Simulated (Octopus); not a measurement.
# NbB2 (P6/mmm) in Octopus: equation of state, part 2 of 2

Octopus 16.4. Earlier steps stand in the parts before.

## (4) Equation of state, PBE, 9.27 Å³/atom (volume scaled by 1.02)

Contents of inp:

```
CalculationMode = gs
UnitsOutput = eV_Angstrom
PeriodicDimensions = 3
ExperimentalFeatures = yes
PseudopotentialSet = pseudodojo_pbe
%LatticeParameters
 1*angstrom | 1*angstrom | 1*angstrom
%
%LatticeVectors
 3.1064376817 | 0 | 0
 -1.5532188409 | 2.6902539476 | 0
 0 | 0 | 3.3278946778
%
%ReducedCoordinates
 "Nb" | 0 | 0 | 0
 "B" | 0.6666666667 | 0.3333333333 | 0.5
 "B" | 0.3333333333 | 0.6666666667 | 0.5
%
%Spacing
 0.12425751*angstrom | 0.12425751*angstrom | 0.12325536*angstrom
%
DerivativesOrder = 8
%KPointsGrid
 10 | 10 | 8
%
KPointsUseSymmetries = yes
XCFunctional = gga_x_pbe + gga_c_pbe
SmearingFunction = fermi_dirac
Smearing = 0.05*eV
ExtraStates = 9
Eigensolver = chebyshev_filter
ConvRelDens = 3e-7
MaximumIter = 120
```

The run is started by

```sh
$ OMP_NUM_THREADS=1 octopus > out.log
```

The run converged. Its results:

```
Free energy            : -1857.1089 eV
Band gap on the k mesh : none (metal or under the smearing width)
```

## (5) Equation of state, PBE, 8.73 Å³/atom (volume scaled by 0.96)

Changes to inp since step 4:

```diff
@@ -9,5 +9,5 @@
 %LatticeVectors
- 3.1064376817 | 0 | 0
- -1.5532188409 | 2.6902539476 | 0
- 0 | 0 | 3.3278946778
+ 3.0442921846 | 0 | 0
+ -1.5221460923 | 2.6364343684 | 0
+ 0 | 0 | 3.2613188471
 %
@@ -19,3 +19,3 @@
 %Spacing
- 0.12425751*angstrom | 0.12425751*angstrom | 0.12325536*angstrom
+ 0.12177169*angstrom | 0.12177169*angstrom | 0.12078959*angstrom
 %
@@ -33 +33,6 @@
 MaximumIter = 120
+%Output
+ density | cube
+ elf | cube
+ potential | cube
+%
```

Potentials or basis: pseudodojo_pbe (PseudoDojo 0.5, PBE).

The run is started by

```sh
$ OMP_NUM_THREADS=1 octopus > out.log
```

out.log:

```text
Running octopus

[... 17 lines left out ...]

****************************** Species *******************************
  Species 'Nb'
    type             : pseudopotential
    file             : 'Nb.upf'
    file format      : UPF2
    valence charge   : 13.0
    atomic number    :  41
    form on file     : kleinman-bylander
    lmax             : 2
    llocal           : -1
    projectors per l : 2
    total projectors : 6
    application form : kleinman-bylander
    orbitals         : 10
[... 564 lines left out ...]
     19       7       30.303467    0.000000   ( 5.8E-02)
     19       6       30.510284    0.000000   ( 7.5E-02)
     19      12       30.519862    0.000000   ( 5.1E-02)
     19      21       30.725869    0.000000   ( 5.2E-02)
     19      10       31.044152    0.000000   ( 6.9E-02)
     19       9       31.328374    0.000000   ( 5.3E-02)
     19      16       31.614907    0.000000   ( 5.0E-02)

Density of states:

----------------------%-----------------------------------------------
----------------------%-----------------------------------------------
----------------------%-----------------------------------------------
----------------------%-----------------------------------------------
----------------------%-----------------------------------------------
----------------------%-----------------------------------------------
----------------------%------------------------%----------------------
%---------------------%------------------------%------%------%--------
%---------------------%----------------------%%%%---%%%%%%%%%%%%%-----
%---------------------%-----------------%%%%%%%%%%%%%%%%%%%%%%%%%%%---
                                                   ^

Fermi energy =    12.500225 eV

**********************************************************************

Info: SCF converged in   14 iterations

** Warning:
**   Some of the states are not fully converged!

Info: Number of matrix-vector products:      24500
Info: Writing output to static/

Info: Finished writing information to 'restart/gs'.

Octopus emitted 19 warnings.
```

static/info:

```text
**

********************** Brillouin zone sampling ***********************
Dimensions of the k-point grid      = 10 10  8
Total number of k-points            = 800
Number of symmetry-reduced k-points = 70

List of k-points:
[... 1522 lines left out ...]
      abs_evsum =  7.76070409E-05 ( 0.00000000E+00) [eV]
      rel_evsum =  5.78996427E-07 ( 0.00000000E+00)

Forces on the ions [eV/A]
 Ion                        x              y              z
   1        Nb   0.00000000E+00   0.00000000E+00   0.00000000E+00
   2         B   5.67137783E-23   1.13427557E-22   0.00000000E+00
   3         B  -5.67137783E-23  -1.13427557E-22   0.00000000E+00
 ----------------------------------------------------------
 Max abs force   5.67137783E-23   1.13427557E-22   0.00000000E+00
   Total force   0.00000000E+00   0.00000000E+00   0.00000000E+00
```

What came out:

```
Free energy            : -1857.0079 eV
Band gap on the k mesh : none (metal or under the smearing width)
```

## (6) Equation of state, PBE, 9.45 Å³/atom (volume scaled by 1.04)

Changes to inp since step 5:

```diff
@@ -9,5 +9,5 @@
 %LatticeVectors
- 3.0442921846 | 0 | 0
- -1.5221460923 | 2.6364343684 | 0
- 0 | 0 | 3.2613188471
+ 3.1266099202 | 0 | 0
+ -1.5633049601 | 2.7077236186 | 0
+ 0 | 0 | 3.349504989
 %
@@ -19,3 +19,3 @@
 %Spacing
- 0.12177169*angstrom | 0.12177169*angstrom | 0.12078959*angstrom
+ 0.12506440*angstrom | 0.12506440*angstrom | 0.12405574*angstrom
 %
```

Potentials or basis: pseudodojo_pbe (PseudoDojo 0.5, PBE).

The run is started by

```sh
$ OMP_NUM_THREADS=1 octopus > out.log
```

It converged, with:

- Free energy: -1857.1015 eV
- Band gap on the k mesh: none (metal or under the smearing width)

## (7) Equation of state, PBE, 8.54 Å³/atom (volume scaled by 0.94)

Changes to inp since step 6:

```diff
@@ -9,5 +9,5 @@
 %LatticeVectors
- 3.1266099202 | 0 | 0
- -1.5633049601 | 2.7077236186 | 0
- 0 | 0 | 3.349504989
+ 3.0230027315 | 0 | 0
+ -1.5115013657 | 2.6179971612 | 0
+ 0 | 0 | 3.2385116754
 %
@@ -19,3 +19,3 @@
 %Spacing
- 0.12506440*angstrom | 0.12506440*angstrom | 0.12405574*angstrom
+ 0.12092011*angstrom | 0.12092011*angstrom | 0.11994488*angstrom
 %
```

The run is started by

```sh
$ OMP_NUM_THREADS=1 octopus > out.log
```

It converged, with:

```
Free energy            : -1856.9252 eV
Band gap on the k mesh : none (metal or under the smearing width)
```

## (8) Equation of state, PBE, 9.63 Å³/atom (volume scaled by 1.06)

Changes to inp since step 7:

```diff
@@ -9,5 +9,5 @@
 %LatticeVectors
- 3.0230027315 | 0 | 0
- -1.5115013657 | 2.6179971612 | 0
- 0 | 0 | 3.2385116754
+ 3.14652517 | 0 | 0
+ -1.573262585 | 2.7249707309 | 0
+ 0 | 0 | 3.3708399909
 %
@@ -19,3 +19,3 @@
 %Spacing
- 0.12092011*angstrom | 0.12092011*angstrom | 0.11994488*angstrom
+ 0.12586101*angstrom | 0.12586101*angstrom | 0.12484593*angstrom
 %
```

The run is started by

```sh
$ OMP_NUM_THREADS=1 octopus > out.log
```

Results (log left out):

```yaml
Free_energy: -1857.0761 eV
Band_gap_on_the_k_mesh: none (metal or under the smearing width)
```

## (9) Equation of state, PBE

Potentials or basis: pseudodojo_pbe (PseudoDojo 0.5, PBE).

No new run: the results of the series are fitted here.

Results:

```
Equilibrium volume                        : 9.29 Å³/atom
Bulk modulus at fixed shape and positions : 287 GPa
Pressure derivative of the bulk modulus   : 4.0 (rough: it moves with the points fitted)
```

Energy against volume, from the lowest point:
| volume (Å³/atom) | energy (meV/atom) |
| --- | --- |
| 8.543 | 61.24 |
| 8.725 | 33.66 |
| 8.907 | 14.91 |
| 9.089 | 3.92 |
| 9.271 | 0.00 |
| 9.452 | 2.46 |
| 9.634 | 10.94 |

Caveat: the number of grid points is fixed, so the spacing changes with the cell, which shifts volumes and moduli; the cell was scaled at fixed shape and fractional positions, which overstates the stiffness of a crystal with free parameters, most of all of layers and chains.
